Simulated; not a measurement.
A plane-wave DFT run (scalar-relativistic PAW potentials unless the input names others): input and command.

```yaml
crystal:
  lattice:
    - [4.2648097019, 0.0, 0.0]
    - [-2.132404851, 3.6934335442, 0.0]
    - [0.0, 0.0, 6.5462742219]
  atoms:
    - { symbol: Bi, position: [0.0, 0.0, 0.0060055909] }
    - { symbol: Te, position: [0.3333333333, 0.6666666667, 0.2715153371] }
    - { symbol: Br, position: [0.6666666667, 0.3333333333, 0.7224790721] }
basis:
  ecutwfc: 420
kpoints:
  mp_grid: { grid: [6, 6, 4] }
hamiltonian:
  xc: pbesol
scf:
  occupations: { method: gaussian, width: 0.02 }
  max_iter: 60
output:
  forces: true
  eigenvalues: true
  stress: true
ENCUT: 60
```

```bash
dft run input.yaml --threads 1 --pin off --max-ram 4096MiB --backend cpu --events-out ev --progress --plain --runs-dir out
```

Will this input run?

The program refuses it, because of a keyword of another program (ENCUT: not typed → 60). Without that key it is accepted.

Abridged log:
```
Error: YAML parse error: error: line 23 column 1: unknown field `ENCUT`, expected one of crystal, accuracy, basis, kpoints, hamiltonian, magnetization, projection, total_charge, correlation, batch, efield, external_charges, scf, relax, neb, saddle, md, ramp, phonons, dielectric, real_time, elastic, magnetic_configurations, gw, evaluate, workflow, output, checkpoint, execution
  --> <input>:23:1
   |
21 |   eigenvalues: true
22 |   stress: true
23 | ENCUT: 60
   | ^ unknown field `ENCUT`, expected one of crystal, accuracy, basis, kpoints, hamiltonian, magnetization, projection, total_charge, correlation, batch, efield, external_charges, scf, relax, neb, saddle, md, ramp, phonons, dielectric, real_time, elastic, magnetic_configurations, gw, evaluate, workflow, output, checkpoint, execution
```